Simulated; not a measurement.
Relaxed structure of CH2O on the (100) surface of GaN, one molecule per 33.3 Å² (the molecule's atoms stand last):

```
CELL_PARAMETERS angstrom
6.39313 0.00000 0.00000
0.00000 5.20857 0.00000
0.00000 0.00000 26.22108
ATOMIC_POSITIONS crystal
Ga 0.50000 0.00081 0.30510
Ga 0.00000 0.00081 0.30510
N 0.50000 0.62419 0.30510
N 0.00000 0.62419 0.30510
Ga 0.75000 0.50081 0.34029
Ga 0.25000 0.50081 0.34029
N 0.75000 0.12419 0.34029
N 0.25000 0.12419 0.34029
Ga 0.75000 0.00081 0.41067
Ga 0.25000 0.00081 0.41067
N 0.75000 0.62419 0.41067
N 0.25000 0.62419 0.41067
Ga 0.99837 0.50266 0.44468
Ga 0.50154 0.50077 0.44440
N 0.99832 0.12547 0.44536
N 0.50189 0.12383 0.44574
Ga 0.00454 0.00613 0.51768
Ga 0.49574 0.00279 0.51879
N 0.99852 0.62884 0.51631
N 0.50219 0.62631 0.51523
Ga 0.25123 0.47643 0.54015
Ga 0.74984 0.51361 0.55316
N 0.24939 0.12774 0.55083
N 0.75088 0.12589 0.55493
C 0.76111 0.00017 0.60744
O 0.72139 0.73475 0.60860
H 0.64308 0.09355 0.63186
H 0.91826 0.04180 0.62297
```

Level of theory: DFT PBE+D3(BJ), scalar-relativistic, plane waves, PAW. Cutoff 420 eV; k points 3×3×1 on the computed 28-atom cell (Γ-centred); Gaussian smearing, width 0.05 eV; no spin polarisation. The cell repeats along c with a dipole correction in the vacuum.

The slab and the molecular layer are also computed alone at these places. These parts run without spin polarisation, which overstates interaction and deformation alike where bonds are broken.

Question: How does the adsorption energy per molecule split into interaction and deformation?

Answer: E_ads = -2.339 eV: interaction of the rigid parts -4.982 eV, deformation of the slab +0.736 eV, deformation of the molecule with its lateral interactions +1.907 eV.

Question: How much charge moves across the plane at z = 15.24 Å, midway between slab and molecule?

Answer: About 0.09 electrons a cell move up to the molecule; half the integral of |Δρ| is 0.95 e.

Wall times, where recorded: PBE+D3(BJ) cell relaxation (4 atoms), 4.7 s on 8 threads; PBE+D3(BJ) single point (3 runs, 4 to 28 atoms), 1.4 to 13 s each on 4 threads; PBE+D3(BJ) relaxation (5 runs, 4 to 28 atoms), 18 s to 12 min each on 4 threads. They ran on various Arm Neoverse and Intel Xeon processors. Launch command of the longest: `dft run input.yaml --threads 4 --pin off --max-ram 10240MiB --backend cpu --events-out ev --progress --plain --runs-dir out`. This isn't a like-for-like benchmark. The hosts were shared with other jobs. The program was a development build.
